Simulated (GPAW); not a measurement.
Hf:

```xyz
2
Lattice="3.1967 0.0000 0.0000 -1.5983 2.7684 0.0000 0.0000 0.0000 5.0578" Properties=species:S:1:pos:R:3 pbc="T T T"
Hf    1.5984    0.9228    3.7934
Hf    0.0000    1.8456    1.2645
```

* Program: GPAW 26.7.0
* Task: relaxation of cell and atoms
* Functional: PBEsol
* Dispersion: D3(BJ)
* Potentials or basis: PAW data sets generated in the run's folder for this functional
* Cutoff: 600 eV
* Basis: pw
* k mesh: 8 × 8 × 5
* Occupations: fermi-dirac, width 0.05 eV
* Spin: no spin polarisation

At the start: pressure -7.0 GPa; volume 22.38 Å³/atom.

Question: How do energy, volume and symmetry change on relaxing?

Answer: Over 5 steps the energy falls by 30.7 meV/atom and the volume is 21.01 Å³/atom (-6.1 %); space group P6_3/mmc (No. 194, to 0.05 Å).

Step by step:
| step | energy change (eV) | largest force (eV/Å) | pressure (GPa) | volume (Å³) |
| --- | --- | --- | --- | --- |
| 1 | 0.0000 | 0.0000 | -6.96 | 44.76 |
| 2 | -0.0337 | 0.0000 | -4.84 | 43.84 |
| 3 | -0.0613 | 0.0000 | 0.25 | 41.92 |
| 4 | -0.0614 | 0.0000 | -0.01 | 42.01 |
| 5 | -0.0614 | 0.0000 | -0.03 | 42.02 |

Final structure:
```yaml
crystal:
  lattice:
    - [3.13008, 0.00000, 0.00000]
    - [-1.56504, 2.71073, 0.00000]
    - [0.00000, 0.00000, 4.95220]
  atoms:
    - { symbol: Hf, position: [0.66667, 0.33333, 0.75000] }
    - { symbol: Hf, position: [0.33333, 0.66667, 0.25000] }
```

Caveat: the real-space grid changes only in steps as the cell moves; pairwise dispersion overbinds metals, which lowers pressure and volume.

Run time: the PBEsol+D3(BJ) cell relaxation behind this (2 atoms in its input) took 1.7 min of wall time on one thread of Arm Neoverse V1. The host was shared with other jobs, which can slow a run.
